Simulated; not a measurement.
CaSb2O6 (from a published structure) at its r2SCAN geometry, run in a plane-wave code at 3 levels of theory. Non-magnetic calculation; the starting structure is a published one, and the numbers are computed.

The PBE+SOC input:
```yaml
crystal:
  lattice:
    - [5.2568272921, 0.0, 0.0]
    - [-2.6284136461, 4.5525459783, 0.0]
    - [0.0, 0.0, 5.0298942503]
  atoms:
    - { symbol: Ca, position: [0.0, 0.0, 0.0] }
    - { symbol: Sb, position: [0.3333333333, 0.6666666667, 0.5] }
    - { symbol: Sb, position: [0.6666666667, 0.3333333333, 0.5] }
    - { symbol: O, position: [0.3681897729, 0.0, 0.2831718434] }
    - { symbol: O, position: [0.0, 0.3681897729, 0.2831718434] }
    - { symbol: O, position: [0.6318102271, 0.6318102271, 0.2831718434] }
    - { symbol: O, position: [0.0, 0.6318102271, 0.7168281566] }
    - { symbol: O, position: [0.6318102271, 0.0, 0.7168281566] }
    - { symbol: O, position: [0.3681897729, 0.3681897729, 0.7168281566] }
kpoints:
  mp_grid: { grid: [6, 6, 6] }
  band_path:
    path:
      - [0.0, 0.0, 0.0]
      - [0.5, 0.0, 0.0]
      - [0.3333333333, 0.3333333333, 0.0]
      - [0.0, 0.0, 0.5]
      - [0.5, 0.0, 0.5]
      - [0.3333333333, 0.3333333333, 0.5]
      - [0.333333, 0.333333, 0.25]
    npoints: 1
hamiltonian:
  xc: pbe
scf:
  occupations: { method: fixed }
  n_extra_bands: 12
magnetization:
  noncollinear: true
  spin_orbit: true
output:
  forces: true
  stress: true
  eigenvalues: true
```

Main results, then, where recorded, the levels near the gap in eV from the Fermi energy (columns number the bands from 0), one row a point of the path (Γ, M, K, A, L, H, H–K (0.50)):
```
Crystal: 9 atoms, lattice volume = 120.375 Å³
Symmetry: 12 space group operations + 12 with time reversal
Magnetic group: BNS 162.74 (UNI 1304)
```
```
Basis set: ecut = 420 eV, 2387 PW (Γ)
Bands: 88, of which v1, the nominal top of the filled ones, is band 76 counted from 1 (75 counted from 0)
k-points: 34 of 216
Free energy (F): -18196.966935 eV
Fermi energy:    6.854832 eV
--- Forces (eV/Å), atoms counted from 1 ---
  atom   1  Ca      0.00000      0.00000      0.00000
  atom   2  Sb      0.00000      0.00000      0.00000
  atom   3  Sb      0.00000      0.00000      0.00000
  atom   4  O     -0.25758      0.00000    -0.47479
  atom   5  O       0.12879    -0.22307    -0.47479
  atom   6  O       0.12879      0.22307    -0.47479
  atom   7  O     -0.12879      0.22307      0.47479
  atom   8  O       0.25758      0.00000      0.47479
  atom   9  O     -0.12879    -0.22307      0.47479
--- Stress (GPa, compression-positive) ---
        6.587439       0.000000       0.000000
        0.000000       6.587439       0.000000
        0.000000       0.000000       6.034451
  P = ⅓ Tr σ = 6.4031 GPa (64.031 kbar)
```
```tsv
band_70	band_71	band_72	band_73	band_74	band_75	band_76	band_77	band_78	band_79	band_80	band_81
-0.460	-0.460	-0.457	-0.457	-0.330	-0.330	3.082	3.082	5.996	5.996	7.156	7.156
-0.479	-0.479	-0.153	-0.153	-0.131	-0.131	5.093	5.093	5.268	5.268	7.293	7.293
-0.272	-0.272	-0.265	-0.265	-0.138	-0.138	5.191	5.191	5.192	5.192	7.287	7.287
-0.595	-0.595	-0.130	-0.130	-0.122	-0.122	4.145	4.145	6.390	6.390	6.616	6.616
-0.374	-0.374	-0.254	-0.254	-0.235	-0.235	4.910	4.910	5.572	5.572	7.577	7.577
-0.309	-0.309	-0.300	-0.300	-0.164	-0.164	5.211	5.211	5.213	5.213	7.258	7.258
-0.487	-0.487	-0.477	-0.477	0.022	0.022	5.063	5.063	5.064	5.064	7.370	7.370
```

With PBE+SOC the valence top lies at H–K (0.50 of the way from H) and the conduction bottom at Γ, 3.06 eV higher; the smallest vertical gap, at Γ, is 3.41 eV.

HSE06. Against the first input these blocks differ (the band path and keys that only write files left aside):
```yaml
kpoints:
  mp_grid: { grid: [6, 6, 4] }
hamiltonian:
  xc: hse06
scf:
  occupations: { method: fixed }
  n_extra_bands: 6
```
(magnetization left out)

```
Basis set: ecut = 420 eV, 2387 PW (Γ)
Bands: 44, of which v1, the nominal top of the filled ones, is band 38 counted from 1 (37 counted from 0)
k-points: 24 of 144
Exchange kernel: α = 0.2500, screened, ω = 0.2079 Å⁻¹, Wigner–Seitz truncation, v(0) = 1046.4317 eV·Å³, q-mesh 6×6×4
hybrid outer 1: dexx = +3.755e-2 eV, tail = 2.09e-4 eV
hybrid outer 2: dexx = +2.795e-6 eV, tail = 4.32e-8 eV, Δε = 2.53e-3 eV, ΔF = 1.40e-2 eV/Å
hybrid outer 3: dexx = +1.915e-9 eV, tail = 6.41e-10 eV, Δε = 4.43e-5 eV, ΔF = 2.48e-5 eV/Å
Free energy (F): -18200.368585 eV
Fermi energy:    5.561186 eV
--- Forces (eV/Å), atoms counted from 1 ---
  atom   1  Ca      0.00000      0.00000      0.00000
  atom   2  Sb      0.00000      0.00000      0.00000
  atom   3  Sb      0.00000      0.00000      0.00000
  atom   4  O       0.14307      0.00000      0.25085
  atom   5  O     -0.07154      0.12391      0.25085
  atom   6  O     -0.07154    -0.12391      0.25085
  atom   7  O       0.07154    -0.12391    -0.25085
  atom   8  O     -0.14307      0.00000    -0.25085
  atom   9  O       0.07154      0.12391    -0.25085
--- Stress (GPa, compression-positive) ---
       -1.352366       0.000000       0.000000
        0.000000      -1.352366       0.000000
        0.000000       0.000000      -1.109831
  P = ⅓ Tr σ = -1.2715 GPa (-12.715 kbar)
```
```tsv
band_35	band_36	band_37	band_38	band_39	band_40
-0.408	-0.408	-0.322	4.780	8.000	9.044
-0.495	-0.166	-0.131	7.004	7.221	9.332
-0.295	-0.295	-0.142	7.133	7.133	9.388
-0.530	-0.186	-0.186	5.927	8.477	8.488
-0.355	-0.307	-0.286	6.837	7.534	9.790
-0.341	-0.341	-0.188	7.152	7.152	9.356
-0.489	-0.489	0.000	6.984	6.984	9.520
```

The HSE06 gap is indirect, 4.78 eV (H–K (0.50 of the way from H) to Γ), below the direct gap of 5.10 eV at Γ. With the atoms held, the mean pressure is -1.3 GPa (compression positive). (The program warns that its thresholds are loose for a hybrid's stress.)

PBE0. Against the first input these blocks differ (the band path and keys that only write files left aside):
```yaml
kpoints:
  mp_grid: { grid: [6, 6, 4] }
hamiltonian:
  xc: pbe0
scf:
  occupations: { method: fixed }
  n_extra_bands: 6
```
(magnetization left out)

```
Basis set: ecut = 420 eV, 2387 PW (Γ)
Bands: 44, of which v1, the nominal top of the filled ones, is band 38 counted from 1 (37 counted from 0)
k-points: 24 of 144
Exchange kernel: α = 0.2500, full range, Wigner–Seitz truncation, v(0) = 22727.8213 eV·Å³, q-mesh 6×6×4
hybrid outer 1: dexx = +4.887e-2 eV, tail = 2.26e-4 eV
hybrid outer 2: dexx = +4.118e-6 eV, tail = 5.66e-8 eV, Δε = 2.23e-3 eV, ΔF = 1.39e-2 eV/Å
hybrid outer 3: dexx = +2.646e-9 eV, tail = 1.10e-9 eV, Δε = 4.40e-5 eV, ΔF = 5.59e-5 eV/Å
Free energy (F): -18199.564319 eV
Fermi energy:    5.156689 eV
--- Forces (eV/Å), atoms counted from 1 ---
  atom   1  Ca      0.00000      0.00000      0.00000
  atom   2  Sb      0.00000      0.00000      0.00000
  atom   3  Sb      0.00000      0.00000      0.00000
  atom   4  O       0.14251      0.00000      0.25287
  atom   5  O     -0.07126      0.12342      0.25287
  atom   6  O     -0.07126    -0.12342      0.25287
  atom   7  O       0.07126    -0.12342    -0.25287
  atom   8  O     -0.14251      0.00000    -0.25287
  atom   9  O       0.07126      0.12342    -0.25287
--- Stress (GPa, compression-positive) ---
       -1.407904       0.000000       0.000000
        0.000000      -1.407904       0.000000
        0.000000       0.000000      -1.201328
  P = ⅓ Tr σ = -1.3390 GPa (-13.390 kbar)
```
```tsv
band_35	band_36	band_37	band_38	band_39	band_40
-0.404	-0.404	-0.318	5.525	8.790	9.815
-0.498	-0.164	-0.129	7.789	8.006	10.111
-0.295	-0.295	-0.141	7.917	7.917	10.165
-0.525	-0.186	-0.186	6.697	9.246	9.286
-0.352	-0.308	-0.289	7.621	8.323	10.574
-0.340	-0.340	-0.189	7.937	7.937	10.133
-0.489	-0.489	0.000	7.767	7.767	10.303
```

PBE0 gives an indirect gap of 5.52 eV, from H–K (0.50 of the way from H) to Γ; the least direct gap is 5.84 eV at Γ. With the atoms held, the mean pressure is -1.3 GPa (compression positive). The stress of a hybrid is loosely converged here.

Small level splittings and stresses of the hybrids carry the error of their coarser meshes.

Totals of different functionals, or with and without spin-orbit coupling, can't be compared.

Only the levels marked +SOC include spin-orbit coupling.

The meshes of the hybrids are coarse, so their gaps aren't converged to the digits shown.

Cost: 6 timed runs behind this (inputs of 9 atoms) took 5.7 to 93 s of wall time each (median 39 s), on 2 threads of AMD EPYC 7R13 (Zen 3), plus one NVIDIA H100 GPU for 3 of the runs. For example: PBE band structure, 12 s on 2 threads; PBE relaxation, 34 s on 2 threads; r2SCAN relaxation, 45 s on 2 threads; HSE06 single point, 86 s on one NVIDIA H100 GPU, with 2 threads; PBE0 single point, 93 s on one NVIDIA H100 GPU, with 2 threads. This isn't a like-for-like benchmark. The hosts were shared, so the times are rough. The program was a development build.
